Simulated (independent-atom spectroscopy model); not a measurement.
**Simulated characterisation of Na₅ReO₆**

Density 5.074 g/cm³ (from a cell in the Crystallography Open Database); formula mass 397 g/mol; mass fractions Na 29.0 %, Re 46.9 %, O 24.2 %.

**X-ray optical constants.** Calculated from Henke scattering factors for independent atoms, n = 1 − δ + iβ; rough below about 100 eV and near edges. The attenuation length counts photoabsorption alone, and no critical angle is given where β exceeds 0.3 δ.

```csv
hν (eV),δ,β,attenuation length (μm),critical angle (°)
91.84,4.716e-02,3.857e-02,0.0279,–
676,1.511e-03,5.485e-04,0.266,–
1486.7,3.608e-04,7.471e-05,0.888,1.54
2984.3,1.018e-04,1.944e-05,1.70,0.818
5050,3.671e-05,3.034e-06,6.44,0.491
5414.7,3.190e-05,2.363e-06,7.71,0.458
6403.8,2.273e-05,1.292e-06,11.9,0.386
13000,5.451e-06,3.615e-07,21.0,0.189
17479.3,3.079e-06,1.261e-07,44.8,0.142
22162.9,1.920e-06,5.294e-08,84.1,0.112
```

The total electron density is 1.37 per Å³.

**Electron mean free paths.** Calculated: TPP-2M for λ, Dirac partial waves of free atoms for elastic scattering, and the effective attenuation length L = λ(1 − 0.738 ω), ω being the single-scattering albedo. The TPP-2M gap parameter is set to 0, which shortens the paths if the solid is an insulator. Both formulas are extrapolated above 2 keV.

TPP-2M valence count per formula unit: 48; free-electron plasmon energy 22.6 eV.

```tsv
energy (eV)	inelastic λ (nm)	elastic (nm)	transport (nm)	albedo	attenuation length (nm)
200	0.665	0.442	1.40	0.323	0.507
231	0.719	0.485	1.64	0.304	0.558
300	0.839	0.576	2.18	0.278	0.667
684	1.47	0.993	5.42	0.213	1.24
700	1.49	1.01	5.56	0.212	1.26
1200	2.24	1.45	10.8	0.172	1.96
1400	2.53	1.61	13.1	0.162	2.22
5000	7.07	4.12	77.4	0.084	6.63
```

**Photoelectron survey.** Simulated without chemical shifts from Dirac-Slater cross sections, dipole angular factors and TPP-2M paths; analyser transmission is flat. The TPP-2M gap parameter is set to 0, which shortens the paths if the solid is an insulator. At this photon energy non-dipole terms are ignored and TPP-2M is extrapolated. Listed are full shells bound by more than 14 eV, with kinetic energy above 150 eV and area above 1 % of the strongest (a doublet is listed only if both partners pass the cuts on binding and kinetic energy, and then whole if its stronger partner passes 1 %); Auger lines and the 2s levels of N, O and F are left out, and shallow levels are bands in real solids.

Conditions: photon energy 5414.7 eV, 90° between source and analyser.

Peaks as binding energy (eV) (assignment, relative intensity): 34.6 (Re 5p3/2, 4.8), 40.5 (Re 4f7/2, 3.0), 42.9 (Re 4f5/2, 2.4), 45.6 (Re 5p1/2, 2.7), 63.5 (Na 2s, 4.5), 83.0 (Re 5s, 2.8), 260.5 (Re 4d5/2, 24.3), 273.9 (Re 4d3/2, 18.3), 446.8 (Re 4p3/2, 29.9), 518.7 (Re 4p1/2, 15.8), 532.0 (O 1s, 24.9), 625.4 (Re 4s, 13.6), 1070.8 (Na 1s, 68.4), 1883.0 (Re 3d5/2, 100.0), 1949.0 (Re 3d3/2, 73.3), 2367.0 (Re 3p3/2, 86.1), 2682.0 (Re 3p1/2, 40.0), 2932.0 (Re 3s, 28.1).

**Core-loss edges.** Simulated for a thin specimen: atoms × partial cross section (first Born approximation, Dirac-Hartree-Slater continuum), single scattering, no white lines or giant resonances. Listed are K, p, d and f edges from 35 to 3200 eV; where a pair is split by more than 0.35 of the window only the lower edge is given, and overlap of windows is ignored.

Conditions: 100 keV beam, collection semi-angle 10 mrad, window 200 eV.

```csv
edge (eV),assignment,relative intensity,cross section (b)
40,"Re N6,7",100.0,194000
260,"Re N4,5",3.2,6140
447,Re N3,0.83,1600
532,O K,6.6,2120
1071,Na K,0.93,362
1883,"Re M4,5",0.19,368
```
